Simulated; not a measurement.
The cell is the one relaxed in the Materials Project (mp-22682), not relaxed further here; entries there can be hypothetical.

Input and log of a run on In2Pt: DFT, r2SCAN, all-electron LAPW, scalar-relativistic.

Command: `dft run input.yaml --threads 1 --pin off --max-ram 4096MiB --backend cpu --events-out ev --progress --plain --runs-dir out` The run took 74 s on 1 thread of Intel(R) Xeon(R) 6975P-C (Granite Rapids), on a shared host, peak memory 0.84 GiB.

```yaml
crystal:
  lattice:
    - [0.0, 3.2056489588, 3.2056489588]
    - [3.2056489588, 0.0, 3.2056489588]
    - [3.2056489588, 3.2056489588, 0.0]
  atoms:
    - { symbol: In, position: [0.25, 0.25, 0.25] }
    - { symbol: In, position: [0.75, 0.75, 0.75] }
    - { symbol: Pt, position: [0.0, 0.0, 0.0] }
kpoints:
  mp_grid: { grid: [11, 11, 11] }
  band_path:
    path:
      - [0.0, 0.0, 0.0]
      - [0.5, 0.0, 0.5]
      - [0.625, 0.25, 0.625]
      - [0.375, 0.375, 0.75]
      - [0.0, 0.0, 0.0]
      - [0.5, 0.5, 0.5]
      - [0.5, 0.25, 0.75]
      - [0.5, 0.0, 0.5]
    npoints: 14
scf:
  occupations: { method: fermi_dirac, width: 0.03 }
hamiltonian:
  xc: r2scan
  pseudopotentials: { kind: all_electron, lapw: { basis_error: 0.0005 } }
output:
  forces: true
  stress: true
  eigenvalues: true
  populations: true
  dos: { projected: true, de: 0.2, e_range: [-14, 8] }
```

What the program printed:

```
In: projections on atomic orbitals take those of the free atom 1s2 2s2 2p6 3s2 3p6 3d10 4s2 4p6 4d10 5s2 5p1, of charge +0.00 (hamiltonian.pseudopotentials.projection_atoms)
Pt: projections on atomic orbitals take those of the free atom 1s2 2s2 2p6 3s2 3p6 3d10 4s2 4p6 4d10 4f14 5s2 5p6 5d9 6s1, of charge +0.00 (hamiltonian.pseudopotentials.projection_atoms)
LAPW: plane waves up to 8.675 Å⁻¹, error target 5.0e-4 eV per atom; small_component_spin mean_spin; In in spheres of 1.382 Å, 21 of its electrons in bands, Dirac shells []; Pt in spheres of 1.394 Å, 42 of its electrons in bands, Dirac shells []
Engine: dft
Pseudopotentials: kind: all_electron
Pseudopotential: In, LAPW, valence charge 21, Koelling and Harmon's equation, gaussian nucleus
Pseudopotential: Pt, LAPW, valence charge 42, Koelling and Harmon's equation, gaussian nucleus
Functional definition: r2SCAN
  parameter k0 = 0.174
  parameter k1 = 0.065
  parameter a1 = 4.9479
  exchange = r2scan_x(k0 = k0, k1 = k1, a1 = a1)
  correlation = r2scan_c
Crystal: 3 atoms, lattice volume = 65.884 Å³
Basis set: ecut = 286.7460409740937 eV, 725 PW (Γ), exchange–correlation at level 3
Bands: 51, of which v1, the nominal top of the filled ones, is band 42 counted from 1 (41 counted from 0)
Symmetry: 48 space group operations
Space group: Fm-3m (ITA 225), of the structure as read, at distance tolerance 4.0e-5 Å
k-points: 56 of 1331
Non-local potential: In, projectors of the file, none
Non-local potential: Pt, projectors of the file, none
Initial density: superposition of atomic densities (chi_scale 0.1, normalization cell, long waves kept (reshape's long-wave potential 0.00 eV rms))
Initial wavefunctions: plane waves of lowest kinetic energy (no species holds an atomic orbital)
Functional: x = r2scan, c = r2scan; τ floored in thin density (d = 2e-4 eV/Å³)
iter 1 solved again at ethr=3.67e-4 eV; its pass at ethr=1.00e-1 eV (dr2=3.08e-1 eV) is discarded
SCF iter   1: F=—  HF=-821153.543344 eV  |F-HF|=—  |Δ(HF+E_count)|=         —  Δρ=1.88e-2  dr2=3.08e-1  dr2_τ=1.09e0  ethr=3.67e-4  ⟨swp⟩=2.7  Hψ=17922  notcnv=0
preconditioner: auto → LDOS  [metal: Δε(μ)=0.064 eV  Ē_g=16.873 eV  σ=0.030 eV  W_gap=0.48  n_scr=26 (ndim 8)  ℏωp=27.4 eV  f_vac=0.097  D(μ)=1.07/eV (n_scr^D=8)  β→1.0]
iter 2 solved again at ethr=1.22e-5 eV; its pass at ethr=3.67e-4 eV (dr2=1.03e-2 eV) is discarded
SCF iter   2: F=—  HF=-821153.703017 eV  |F-HF|=—  |Δ(HF+E_count)|=   1.60e-1  Δρ=3.28e-3  dr2=1.03e-2  dr2_τ=2.79e0  ethr=1.22e-5  ⟨swp⟩=2.0  Hψ=14650  notcnv=0
preconditioner: auto → Kerker (q_TF=auto, 2.841 Å⁻¹)  [metal: Δε(μ)=0.063 eV  Ē_g=17.473 eV  σ=0.030 eV  W_gap=0.48  n_scr=26 (ndim 8)  ℏωp=27.4 eV  f_vac=0.103  D(μ)=0.98/eV (n_scr^D=0)  β→0.5]
SCF iter   3: F=—  HF=-821153.588302 eV  |F-HF|=—  |Δ(HF+E_count)|=   1.15e-1  Δρ=5.56e-3  dr2=2.65e-2  dr2_τ=2.06e-1  ethr=1.22e-5  ⟨swp⟩=3.0  Hψ=9602  notcnv=0
SCF iter   4: F=—  HF=-821153.595725 eV  |F-HF|=—  |Δ(HF+E_count)|=         —  Δρ=2.47e-3  dr2=4.56e-3  dr2_τ=1.88e-3  ethr=1.22e-5  ⟨swp⟩=3.0  Hψ=8784  notcnv=0
the basis was enlarged: its passes take 3.3 MiB over the memory plan, 1 of 1 planned eigensolver slots
SCF iter   5: F=—  HF=-821153.598464 eV  |F-HF|=—  |Δ(HF+E_count)|=   2.74e-3  Δρ=8.55e-4  dr2=7.29e-4  dr2_τ=5.69e-3  ethr=5.43e-6  ⟨swp⟩=3.0  Hψ=8575  notcnv=0
SCF iter   6: F=—  HF=-821153.598723 eV  |F-HF|=—  |Δ(HF+E_count)|=   2.59e-4  Δρ=4.60e-4  dr2=2.25e-4  dr2_τ=1.02e-4  ethr=8.67e-7  ⟨swp⟩=3.0  Hψ=8358  notcnv=0
SCF iter   7: F=—  HF=-821153.598821 eV  |F-HF|=—  |Δ(HF+E_count)|=   9.81e-5  Δρ=1.76e-4  dr2=3.21e-5  dr2_τ=1.73e-3  ethr=2.68e-7  ⟨swp⟩=3.0  Hψ=8341  notcnv=0
SCF iter   8: F=—  HF=-821153.598788 eV  |F-HF|=—  |Δ(HF+E_count)|=   3.32e-5  Δρ=9.28e-5  dr2=1.12e-5  dr2_τ=4.38e-5  ethr=3.82e-8  ⟨swp⟩=2.8  Hψ=8212  notcnv=0
SCF iter   9: F=—  HF=-821153.598789 eV  |F-HF|=—  |Δ(HF+E_count)|=   9.81e-7  Δρ=3.94e-5  dr2=1.56e-6  dr2_τ=3.51e-7  ethr=1.34e-8  ⟨swp⟩=3.0  Hψ=8210  notcnv=0
SCF iter  10: F=—  HF=-821153.598790 eV  |F-HF|=—  |Δ(HF+E_count)|=   7.08e-7  Δρ=1.23e-5  dr2=1.96e-7  dr2_τ=1.93e-8  ethr=1.86e-9  ⟨swp⟩=3.0  Hψ=8494  notcnv=0
SCF iter  11: F=-821153.598790 eV  HF=-821153.598790 eV  |F-HF|=2.26e-8  |Δ(HF+E_count)|=   7.33e-9  Δρ=4.65e-6  dr2=2.74e-8  dr2_τ=5.75e-8  ethr=2.34e-10  ⟨swp⟩=3.0  Hψ=8359  notcnv=0
SCF 1 converged in 11 iterations: F = -821153.598790 eV  dr2 = 2.74e-8
NSCF: frozen V_eff on 99 k-points
SCF converged after 11 iterations
Free energy (F): -821153.598790 eV
Harris-Foulkes:  -821153.598790 eV  (|F-HF|=2.26e-8)
Internal energy: -821153.595304 eV  (E = F + TS)
E sigma→0 (E₀):  -821153.597047 eV
Entropy (-TS):   -0.003486 eV (-1.162 meV/atom)
Fermi energy:    16.958946 eV
--- Per-component energies (eV) ---
  E_band       = -4869.467970
  E_kinetic    = 904868.356307
  E_xc         = -18508.955944
  E_electrostatic = -1707512.995667  (all electrons and nuclei)
  E_smearing   = -0.003486  (= −TS)
  E_closure    = 0.000000  (closes the sum)
  Σ components = -821153.598790   (vs F -821153.598790, Δ=0.00e0)
  Basis errors (estimates in eV, not in F): energy 2.6e-4 per atom: plane waves 2.4e-4 (1.3e-4 summed), levels above the bands 5.3e-156, relativity 7.8e-7, radial functions 2.4e-5, core shells 2.6e-7; eigenvalues (radial functions only) 8.3e-7; not estimated: angular momenta, meshes, grids; target (lapw.basis_error) 5.0e-4; muffin-tin radii In 1.382 Å, Pt 1.394 Å
--- Forces (eV/Å), atoms counted from 1 ---
  atom   1  In    -0.00000000     0.00000000     0.00000000
  atom   2  In    -0.00000000    -0.00000000    -0.00000000
  atom   3  Pt    -0.00000000     0.00000000     0.00000000
  max |Σ_I F_I| component: 1.85e-17 eV/Å
--- Stress (GPa, compression-positive) ---
       -0.211189       0.000000      -0.000000
        0.000000      -0.211189      -0.000000
       -0.000000      -0.000000      -0.211189
  P = ⅓ Tr σ = -0.2112 GPa (-2.112 kbar)
--- Band table (eV; the first three rows and the last of 56) ---
  k-point 0: bands = ["-290.6808", "-290.6808", "-290.6808", "-290.6544", "-290.6544", "-101.5777", "-101.5767", "-83.3712", "-59.0918", "-59.0918", "-59.0918", "-59.0851", "-59.0851", "-59.0851", "-50.5968", "-50.5782", "-50.5782", "-50.5782", "-50.5636", "-50.5636", "-50.5636", "-37.0112", "-37.0112", "-37.0112", "1.6474", "1.6474", "1.8350", "1.8350", "1.8350", "2.1516", "2.1516", "2.1516", "2.3777", "2.3777", "6.8163", "12.6380", "12.6380", "12.6380", "13.9931", "13.9931", "18.3076", "21.6136", "21.6136", "21.6136", "21.8295", "21.8295", "21.8295", "22.9867", "23.4094", "23.4094", "23.4094"]
  k-point 1: bands = ["-290.6808", "-290.6808", "-290.6808", "-290.6544", "-290.6544", "-101.5777", "-101.5767", "-83.3712", "-59.0917", "-59.0917", "-59.0917", "-59.0853", "-59.0853", "-59.0853", "-50.5968", "-50.5782", "-50.5782", "-50.5782", "-50.5636", "-50.5636", "-50.5636", "-37.0112", "-37.0112", "-37.0112", "1.6617", "1.6617", "1.8344", "1.8416", "1.8416", "2.1458", "2.1458", "2.1494", "2.3617", "2.3617", "6.9251", "12.5109", "12.6808", "12.6808", "13.9728", "13.9728", "18.2866", "20.0262", "20.9054", "20.9054", "22.4034", "22.4034", "22.4489", "23.0536", "23.4994", "23.4994", "24.4969"]
  k-point 2: bands = ["-290.6808", "-290.6808", "-290.6808", "-290.6544", "-290.6544", "-101.5777", "-101.5768", "-83.3712", "-59.0913", "-59.0913", "-59.0913", "-59.0857", "-59.0857", "-59.0857", "-50.5968", "-50.5782", "-50.5782", "-50.5782", "-50.5636", "-50.5636", "-50.5636", "-37.0114", "-37.0112", "-37.0112", "1.7034", "1.7034", "1.8371", "1.8611", "1.8611", "2.1286", "2.1286", "2.1386", "2.3155", "2.3155", "7.2473", "12.1849", "12.7934", "12.7934", "13.9287", "13.9287", "17.3777", "19.4426", "20.1258", "20.1258", "22.2609", "22.5177", "22.5177", "23.1725", "24.1197", "24.1197", "26.7755"]
  k-point 55: bands = ["-290.6808", "-290.6808", "-290.6808", "-290.6544", "-290.6544", "-101.5773", "-101.5772", "-83.3712", "-59.0927", "-59.0924", "-59.0891", "-59.0879", "-59.0845", "-59.0843", "-50.5968", "-50.5782", "-50.5782", "-50.5782", "-50.5636", "-50.5636", "-50.5636", "-37.0117", "-37.0116", "-37.0113", "1.8116", "1.8219", "1.8382", "1.9146", "2.0102", "2.0130", "2.0569", "2.1192", "2.1613", "2.1981", "10.9131", "11.0680", "12.1365", "12.7366", "13.7853", "13.9975", "14.3837", "14.5738", "16.0457", "21.3202", "22.4985", "23.3981", "24.2357", "26.7398", "28.6244", "29.4325", "29.8861"]
--- Löwdin populations: 3 sites ---
  site symbol       q [e]
     0     In     49.0451
     1     In     49.0451
     2     Pt     77.7958
  spilling = 0.000647 (of n_electrons = 176.000000)
```
